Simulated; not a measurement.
Bulk crystal (MnI₂) after relaxation:

```cif
data_structure
_symmetry_space_group_name_H-M 'P-3m1'
_symmetry_Int_Tables_number 164
_cell_length_a 4.0607
_cell_length_b 4.0607
_cell_length_c 6.9074
_cell_angle_alpha 90.000
_cell_angle_beta 90.000
_cell_angle_gamma 120.000
_cell_volume 98.64
loop_
_atom_site_label
_atom_site_type_symbol
_atom_site_symmetry_multiplicity
_atom_site_Wyckoff_symbol
_atom_site_fract_x
_atom_site_fract_y
_atom_site_fract_z
_atom_site_occupancy
Mn1 Mn 1 a 0.00000 0.00000 0.00000 1
I1 I 2 d 0.33333 0.66667 0.23711 1
```

Miller indices refer to the conventional cell of P-3m1 (No. 164), a = 4.061 Å, b = 4.061 Å, c = 6.907 Å, α = 90.00°, β = 90.00°, γ = 120.00°. The bulk's gap is 0.83 eV.

Consider the (001) slab of 6 planes, 10.2 Å thick with 15 Å of vacuum as cut; outer planes I (top) and I (bottom), all atoms relaxed.

The calculation used an electronic-structure code, DFT PBEsol, scalar-relativistic, plane waves, PAW. Plane waves to 420 eV, a k mesh through Γ of 9×9×1 on the computed 6-atom cell and Gaussian smearing (0.05 eV); collinear spin from starting moments 0.12 4.85 0.12 0.12 4.85 0.12 μB. A dipole correction removes the field between periodic images along c.

The surface energy is small: either the cut is weakly bound (this functional has no dispersion correction), or the bulk reference is not the lowest structure.

**Question.** Estimate the surface energy (mean of both faces).

**Answer.** 0.01 J/m².

**Question.** Give the gap of the slab on the mesh.

**Answer.** 0.90 eV.

**Question.** Predict the sequence of site moments over 0.05 μB in size, bottom to top.

**Answer.** I 0.11, Mn 4.40, I 0.11, I -0.11, Mn -4.40, I -0.11 μB.

**Question.** The top two planes lie 1.638 Å apart in the bulk. How does relaxation change this?

**Answer.** The spacing becomes 1.638 Å (0.0 %).

Spin-orbit coupling is left out, which matters for the bands of heavy elements. An odd mesh misses points on the zone edge, so a gap read on it can be too wide. Moments started parallel, and an antiferromagnetic order may lie lower. Semilocal functionals without U can misjudge the magnetic state of such a slab.

Timing: 4 of the runs behind this (inputs of 3 to 6 atoms) took 40 s to 2.5 min of wall time each, on one thread (processor not recorded). Of these: PBEsol single point (2 runs, 3 to 6 atoms), 40 s to 2.5 min each; PBEsol cell relaxation (3 atoms), 1.9 min. Each time covers all that its run computed. The program was a development build.
